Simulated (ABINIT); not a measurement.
## WO2: equation of state with PBE

WO2:

```
CELL_PARAMETERS angstrom
1.62029 0.93548 4.69498
-1.62029 0.93548 4.69498
0.00000 -1.87095 4.69498
ATOMIC_POSITIONS crystal
W 0.50000 0.50000 0.50000
O 0.76373 0.76373 0.76373
O 0.23627 0.23627 0.23627
```

The cell comes from a database or a generator and needn't be the stable form of this composition.

| Quantity | Value |
| --- | --- |
| Program | ABINIT 10.8.3 (patched build) |
| Task | equation of state |
| Functional | PBE |
| Potentials or basis | JTH PAW PBE v2.0 |
| Cutoff | 626 eV |
| k mesh | 10 × 10 × 10 |
| Occupations | fermi-dirac, width 0.05 eV |
| Spin | no spin polarisation |

```
Equilibrium volume                        : 13.02 Å³/atom (rough: see the caveat)
Bulk modulus at fixed shape and positions : 223 GPa (rough)
```

Energy against volume, from the lowest point:
| volume (Å³/atom) | energy (meV/atom) |
| --- | --- |
| 13.379 | 0.00 |
| 13.663 | 13.77 |
| 13.948 | 34.13 |
| 14.233 | 60.35 |
| 14.517 | 91.68 |
| 14.802 | 127.63 |
| 15.087 | 167.59 |

Run time: 21 min on 1 thread of Arm Neoverse V2 (shared host), peak memory 0.29 GiB.

Caveat: pressures at fixed basis lie under the slope of the energies; the minimum lies near or beyond the end of the volumes run; the cell was scaled at fixed shape and fractional positions, which overstates the stiffness of a crystal with free parameters, most of all of layers and chains. Spin-orbit coupling is left out, which matters for the levels of W.
